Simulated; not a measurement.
Varying the input for BaBiClO₂

The reference input for the program (plane-wave DFT with PAW):

```yaml
crystal:
  lattice:
    - [-2.048262, 2.048262, 6.904244]
    - [2.048262, -2.048262, 6.904244]
    - [2.048262, 2.048262, -6.904244]
  atoms:
    - { symbol: Ba, position: [0.862346, 0.862346, 0.0] }
    - { symbol: Bi, position: [0.172994, 0.172994, 0.0] }
    - { symbol: Cl, position: [0.481167, 0.481167, 0.0] }
    - { symbol: O, position: [0.741746, 0.241746, 0.5] }
    - { symbol: O, position: [0.241746, 0.741746, 0.5] }
basis:
  ecutwfc: 420
kpoints:
  mp_grid: { grid: [6, 6, 6] }
hamiltonian:
  xc: pbe
scf:
  occupations: { method: gaussian, width: 0.1 }
output:
  forces: true
  stress: true
  eigenvalues: true
```

Command:

```bash
dft run input.yaml --threads 1 --pin off --max-ram 1331MiB --backend cpu --events-out ev --progress --plain --runs-dir out
```

The run converges in 7 SCF iterations on 30 irreducible k-points: pressure -0.96 GPa, largest force 0.244 eV/Å, gap on the sampled k-points 1.61 eV.

The inputs are trials, many of them unsound on purpose. Their numbers show the effect of the settings and aren't properties of the material. Each trial's input is given as a difference from the reference's; energies are extrapolated to zero smearing where there is one, and pressure is positive in compression. Charged cells sit in a uniform background, and their pressures hang on that convention.

Trial 1:

```diff
 kpoints:
-  mp_grid: { grid: [6, 6, 6] }
+  mp_grid: { kspacing: 0.61 }
```

The run converges in 7 SCF iterations on 13 irreducible k-points: energy 0.15 meV per atom above the reference, pressure -0.96 GPa, largest force 0.240 eV/Å, gap on the sampled k-points 1.62 eV.

Trial 2 (origin moved):

```diff
 crystal:
   atoms:
-    - { symbol: Ba, position: [0.862346, 0.862346, 0.0] }
-    - { symbol: Bi, position: [0.172994, 0.172994, 0.0] }
-    - { symbol: Cl, position: [0.481167, 0.481167, 0.0] }
-    - { symbol: O, position: [0.741746, 0.241746, 0.5] }
-    - { symbol: O, position: [0.241746, 0.741746, 0.5] }
+    - { symbol: Ba, position: [1.610346, 1.044346, 0.267] }
+    - { symbol: Bi, position: [0.920994, 0.354994, 0.267] }
+    - { symbol: Cl, position: [1.229167, 0.663167, 0.267] }
+    - { symbol: O, position: [1.489746, 0.423746, 0.767] }
+    - { symbol: O, position: [0.989746, 0.923746, 0.767] }
 kpoints:
-  mp_grid: { grid: [6, 6, 6] }
+  mp_grid: { grid: [2, 2, 2] }
 hamiltonian:
+  hubbard:
+    sites: [{ species: Cl, l: p, u_eff: 1.5 }]
+    projectors: ortho-atomic
 output:
-  stress: true
+  stress: false
```

The run converges in 9 SCF iterations on 4 irreducible k-points: largest force 0.728 eV/Å, gap on the sampled k-points 1.65 eV. Under a U the state reached may not be the lowest.

Trial 3:

```diff
+total_charge: 2
 kpoints:
-  mp_grid: { grid: [6, 6, 6] }
+  mp_grid: { grid: [2, 2, 2], shift: [0.25, 0.25, 0.25] }
 hamiltonian:
-  xc: pbe
+  xc: pbesol
 scf:
-  occupations: { method: gaussian, width: 0.1 }
+  occupations: { method: fermi_dirac, width: "100 K" }
+  eigensolver: { kind: davidson }
+  max_iter: 80
+  convergence: { dr2_threshold: "1e-9 eV" }
```

The run converges in 27 SCF iterations on 2 irreducible k-points: pressure 4.42 GPa (with the neutralising background of the charged cell), largest force 1.178 eV/Å, no gap. It warns that the SCF threshold is loose for the stress.

Trial 4:

```diff
+total_charge: 0.25
 basis:
-  ecutwfc: 420
+  ecutwfc: 40
+  ecutrho_ratio: 6
 scf:
+  mixing: { algorithm: msr1 }
+  initial_density: { chi_scale: 0, normalization: atom }
+  max_iter: 85
```

The run converges in 10 SCF iterations on 30 irreducible k-points: pressure -465 GPa (with the neutralising background of the charged cell) (unreliable at so low a cutoff), largest force 26.874 eV/Å (unreliable too), no gap. It warns that the cutoff lies under the recommended one, 420 eV for these potentials.

Trial 5:

```diff
 basis:
-  ecutwfc: 420
+  ecutwfc: 160
 kpoints:
-  mp_grid: { grid: [6, 6, 6] }
+  mp_grid: { grid: [2, 2, 2], shift: [0, 0, 0.5] }
 scf:
+  n_extra_bands: 3
 output:
+  dos: {}
+magnetization:
+  spin_polarized: true
+  initial_magnetization: 2.0
```

The run converges in 15 SCF iterations on 3 irreducible k-points: energy 16.03 eV per atom above the reference, pressure 7.25 GPa (unreliable at so low a cutoff), largest force 4.486 eV/Å (unreliable too), gap on the sampled k-points 2.35 eV, cell moment 0.00 μB. It warns that the cutoff lies under the recommended one, 420 eV for these potentials; that the bands leave little room for a larger moment; that the starting moments were lost; that the mesh lowers the symmetry.

Trial 6 (origin moved):

```diff
 crystal:
   atoms:
-    - { symbol: Ba, position: [0.862346, 0.862346, 0.0] }
-    - { symbol: Bi, position: [0.172994, 0.172994, 0.0] }
-    - { symbol: Cl, position: [0.481167, 0.481167, 0.0] }
-    - { symbol: O, position: [0.741746, 0.241746, 0.5] }
-    - { symbol: O, position: [0.241746, 0.741746, 0.5] }
+    - { symbol: Ba, position: [1.541346, 1.579346, 0.74] }
+    - { symbol: Bi, position: [0.851994, 0.889994, 0.74] }
+    - { symbol: Cl, position: [1.160167, 1.198167, 0.74] }
+    - { symbol: O, position: [1.420746, 0.958746, 1.24] }
+    - { symbol: O, position: [0.920746, 1.458746, 1.24] }
 basis:
-  ecutwfc: 420
+  ecutwfc: "15 Ha"
 kpoints:
-  mp_grid: { grid: [6, 6, 6] }
+  mp_grid: { grid: [3, 3, 2] }
 scf:
-  occupations: { method: gaussian, width: 0.1 }
+  occupations: { method: methfessel_paxton }
+  lower_state_search: "off"
```

The run converges in 7 SCF iterations on 8 irreducible k-points: energy 2.81 meV per atom above the reference, pressure -0.95 GPa, largest force 0.256 eV/Å, gap on the sampled k-points 1.75 eV. It warns that the cutoff lies under the recommended one, 420 eV for these potentials; that the mesh lowers the symmetry.

Trial 7:

```diff
 basis:
-  ecutwfc: 420
+  ecutwfc: 260
+  ecutrho_ratio: 5
 hamiltonian:
-  xc: pbe
+  xc: pbesol
 scf:
-  occupations: { method: gaussian, width: 0.1 }
+  occupations: { method: fixed }
+  max_iter: 60
```

The run converges in 7 SCF iterations on 30 irreducible k-points: pressure -4.57 GPa, largest force 0.663 eV/Å, gap on the sampled k-points 1.52 eV. It warns that the cutoff lies under the recommended one, 420 eV for these potentials.

Trial 8:

```diff
-basis:
-  ecutwfc: 420
+basis: {}
 kpoints:
-  mp_grid: { grid: [6, 6, 6] }
+  mp_grid: { grid: [2, 2, 2], shift: [0.25, 0.25, 0.25] }
 scf:
+  convergence: { dr2_threshold: "1e-4 eV" }
+relax:
+  adjacent_minimum: "off"
+  f_tol: 0.06
+  max_steps: 10
```

The relaxation ends after 3 steps and 16 SCF iterations, 4.23 meV per atom in free energy under its start, at 23.17 Å³/atom: energy 28.4 meV per atom above the reference, pressure -0.87 GPa, largest force 0.036 eV/Å, gap on the sampled k-points 3.36 eV. It warns that the SCF threshold is loose for the forces; that the SCF threshold is loose for the stress.

Trial 9:

```diff
 basis:
-  ecutwfc: 420
+  ecutwfc: 270
 kpoints:
-  mp_grid: { grid: [6, 6, 6] }
+  mp_grid: { kspacing: 1.2 }
 hamiltonian:
-  xc: pbe
+  xc: r2scan
+  hubbard: { sites: [{ species: Cl, l: p, u_eff: 1.3 }] }
 scf:
-  occupations: { method: gaussian, width: 0.1 }
+  occupations: { method: fixed }
```

The run converges in 9 SCF iterations on 4 irreducible k-points: pressure -3.12 GPa (unreliable at so low a cutoff), largest force 1.103 eV/Å (unreliable too), gap on the sampled k-points 1.99 eV. It warns that the cutoff lies under the recommended one, 500 eV for these potentials.

Wall time of the runs with 5 atoms in the input: PBE+U single point, 4.5 s; PBE single point (5 runs), 4.1 to 21 s each; PBEsol single point (2 runs), 8.8 to 10 s each; PBE relaxation, 9.8 s; r2SCAN+U single point, 12 s. They ran on one thread (processor not recorded). This isn't a like-for-like benchmark. The program was a development build.
